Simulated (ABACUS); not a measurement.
Crystal: GaAgS2.

```
Ag Ga S
1.0
    -2.87700    2.87700    5.14750
     2.87700   -2.87700    5.14750
     2.87700    2.87700   -5.14750
Ag Ga S
2 2 4
Direct
  0.75000 0.25000 0.50000
  0.00000 0.00000 0.00000
  0.25000 0.75000 0.50000
  0.50000 0.50000 0.00000
  0.17900 0.62500 0.05400
  0.87500 0.82100 0.44600
  0.57100 0.12500 0.94600
  0.37500 0.42900 0.55400
```

* Program: ABACUS 3.10.1
* Task: single point
* Functional: PBE
* Potentials or basis: PseudoDojo NC SR 0.4.1 PBE standard
* Cutoff: 1361 eV
* Density cutoff: 5442 eV
* Basis: DZP LCAO (the cutoffs set its grid)
* k mesh: 7 × 7 × 7
* Occupations: fermi-dirac, width 0.05 eV
* Spin: no spin polarisation

On this cell: pressure 5.6 GPa; largest force 1.308 eV/Å; band gap on the k mesh 1.53 eV, direct.

The same run follows on a disturbed copy (atoms moved at random, drawn with an rms of 0.05 Å):

```
CELL_PARAMETERS angstrom
-2.87700 2.87700 5.14750
2.87700 -2.87700 5.14750
2.87700 2.87700 -5.14750
ATOMIC_POSITIONS crystal
Ag 0.75062 0.25622 0.49847
Ag 0.99715 0.99725 0.99184
Ga 0.24358 0.74575 0.49349
Ga 0.51478 0.50363 0.01678
S 0.17262 0.62199 0.05368
S 0.87504 0.81929 0.44583
S 0.56660 0.12014 0.94494
S 0.37905 0.42457 0.56602
```

Question: What changes?

Answer: The energy moves by +14.1 meV/atom; pressure 5.8 GPa; largest force 1.959 eV/Å; band gap on the k mesh 1.54 eV, direct.

Forces in eV/Å, atoms in the order of the input:
```
Ag   0.010  0.005 -0.106
Ag   0.116  0.095 -0.071
Ga  -0.231  0.755 -0.331
Ga   0.015 -0.734 -0.952
S   -0.605 -0.994  0.614
S    1.918  0.303  0.264
S   -0.025  1.348  0.045
S   -1.198 -0.778  0.538
```

Stress tensor (GPa, compression positive):
```
 5.80  1.69 -0.20
 1.69  5.96  0.42
-0.20  0.42  5.72
```

Caveats: the atomic orbitals were generated for these runs and aren't a published set; the basis of atomic orbitals isn't converged, which shifts pressures, moduli and gaps; forces of over 1 eV/Å show positions far from the minimum, so gaps and moduli don't describe the material at rest (some runs); an odd mesh through Γ misses points on the zone boundary, where band edges often lie (some runs).

Cost: of two timed runs behind this (PBE single point; inputs of 8 atoms), the shorter needed 20 s of wall time and the longer 33 s, on 4 MPI ranks of Intel Xeon Platinum 8488C (Sapphire Rapids). Launch command: `OMP_NUM_THREADS=1 mpirun -np 4 abacus > log`. The hosts were shared, so the times are rough.
